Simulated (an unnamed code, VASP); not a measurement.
**SiS2 in VASP and in the unnamed code**

File INCAR:

```
PREC = Accurate ; ENCUT = 520
EDIFF = 1E-8 ; ISMEAR = -1
SIGMA = 0.02 ; LREAL = False
LASPH = True ; NELM = 80
ALGO = Fast ; ISIF = 2
LWAVE = False ; LCHARG = False
GGA = PE ; LEFG = True
NBANDS = 44
```

File KPOINTS:

```
regular mesh
0
Gamma
  5 4 5
```

File POSCAR:

```
SiS2
1.0
    6.4239786121      0.0000000000      0.0000000000
    0.0000000000      7.9468562100      0.0000000000
   -1.4298059042      0.0000000000      5.7030704257
Si S
4 8
Direct
    0.1165934100      0.3645309400      0.6125687800
    0.8834065900      0.8645309400      0.8874312200
    0.8834065900      0.6354690600      0.3874312200
    0.1165934100      0.1354690600      0.1125687800
    0.2213822600      0.6032223500      0.5143794100
    0.7786177400      0.1032223500      0.9856205900
    0.7786177400      0.3967776500      0.4856205900
    0.2213822600      0.8967776500      0.0143794100
    0.2422652300      0.1464350100      0.4841640800
    0.7577347700      0.6464350100      0.0158359200
    0.7577347700      0.8535649900      0.5158359200
    0.2422652300      0.3535649900      0.9841640800
```

Input for the unnamed code:

```yaml
crystal:
  lattice:
    - [6.4239786121, 0.0, 0.0]
    - [0.0, 7.94685621, 0.0]
    - [-1.4298059042, 0.0, 5.7030704257]
  atoms:
    - { symbol: Si, position: [0.11659341, 0.36453094, 0.61256878] }
    - { symbol: Si, position: [0.88340659, 0.86453094, 0.88743122] }
    - { symbol: Si, position: [0.88340659, 0.63546906, 0.38743122] }
    - { symbol: Si, position: [0.11659341, 0.13546906, 0.11256878] }
    - { symbol: S, position: [0.22138226, 0.60322235, 0.51437941] }
    - { symbol: S, position: [0.77861774, 0.10322235, 0.98562059] }
    - { symbol: S, position: [0.77861774, 0.39677765, 0.48562059] }
    - { symbol: S, position: [0.22138226, 0.89677765, 0.01437941] }
    - { symbol: S, position: [0.24226523, 0.14643501, 0.48416408] }
    - { symbol: S, position: [0.75773477, 0.64643501, 0.01583592] }
    - { symbol: S, position: [0.75773477, 0.85356499, 0.51583592] }
    - { symbol: S, position: [0.24226523, 0.35356499, 0.98416408] }
kpoints:
  mp_grid: { grid: [5, 4, 5] }
scf:
  occupations: { method: fermi_dirac, width: 0.02 }
hamiltonian:
  xc: pbe
  pseudopotentials: { kind: paw }
output:
  forces: true
  stress: true
  populations: true
  efg: { quadrupole_moments_barn: { S: -0.0694 }, contact_densities: true }
```

The cell comes from a database or a generator and needn't be the stable form of this composition.

Alike in both runs: task electric field gradients; functional PBE; k mesh 5 × 4 × 5; occupations fermi-dirac, width 0.02 eV; no spin polarisation.

```csv
,VASP,unnamed code
version,VASP 6.6.1,unnamed code
potentials or method,"VASP PAW PBE potentials, release 64 (Si, S)","plane-wave PAW, scalar-relativistic"
plane-wave cutoff (eV),520,420
valence electrons in the cell,64,64
```

The unnamed code gave:

- gap on the k mesh at the Fermi level (eV): 3.26
- pressure (GPa): 2.1
- largest component of the traceless stress (GPa): 0.25
- rms of the force components (eV/Å): 0.143
- Vzz of the field gradient on the site that differs most (V/Å²): -137.7

Estimate VASP's values.

gap on the k mesh at the Fermi level (eV): 3.28; pressure (GPa): 1.8; largest component of the traceless stress (GPa): 0.22; rms of the force components (eV/Å): 0.123; Vzz of the field gradient on the site that differs most (V/Å²): -133.1.

Atom by atom the forces differ by 0.021 eV/Å (rms over components). With one functional, cell and mesh, what is left measures potentials, basis and numerics.

Caveats: an odd mesh through Γ misses points on the zone boundary, where band edges often lie; this functional lacks dispersion, which binds the layers, so the pressure and a relaxed spacing across them are unreliable.

Run times:

|  | VASP | unnamed code |
| --- | --- | --- |
| wall time | not given | 19 s |
| run on | 1 core | 1 thread |
| processor | Intel Xeon Platinum 8488C (Sapphire Rapids) | Intel Xeon 6975P-C (Granite Rapids) |
| launch command | `mpirun -np 1 vasp_std > vasp.out` | `dft run input.yaml --threads 1 --pin off --max-ram 2560MiB --backend cpu --events-out ev --progress --plain --runs-dir out` |

Each run was timed once on a shared host, so it is rough. A time includes anything else that the run computed. The unnamed code was a development build.
